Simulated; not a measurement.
**Zr3Si2 (P4/mbm): electronic heat capacity and spin susceptibility from the density of states**

Theory: DFT PBE, scalar-relativistic, plane waves, PAW.

Cutoff 420 eV; k points 6×6×10 on the computed 10-atom cell (Γ-centred); Gaussian smearing, width 0.10 eV; no spin polarisation.

Relaxed cell: P4/mbm, a = 7.121 Å, b = 7.121 Å, c = 3.695 Å, α = 90.00°, β = 90.00°, γ = 90.00°, 10 atoms in the primitive cell. Whether it is the stable form of this composition wasn't checked.

The density of states at the Fermi level is 8.563 states/eV in the cell of 10 atoms (2 formula units; both spins, tetrahedra on a 9×9×15 mesh).

**Question.** What Sommerfeld coefficient and Pauli susceptibility does this give?

**Answer.** Per formula unit N(E_F) = 4.281 states/eV. γ = (π²/3) k_B² N(E_F) N_A = 2.357 mJ/(mol K²) per state/eV, so γ = 10.1 mJ/(mol K²), a mole of formula units. χ_P = μ_B² N(E_F) N_A = 3.23×10⁻⁵ emu/mol per state/eV gives 13.8×10⁻⁵ emu/mol. This is the bare band result: a measured γ of the same phase is as a rule larger by a factor 1 + λ from phonons and spin fluctuations, the spin part of χ is larger by the Stoner factor, and a measured χ also holds orbital and core terms. N(E_F) at one energy is sensitive to the mesh where the density of states has sharp peaks.

Cost: 1 run of about 4.4 core-minutes, on Arm Neoverse V1 (shared hosts).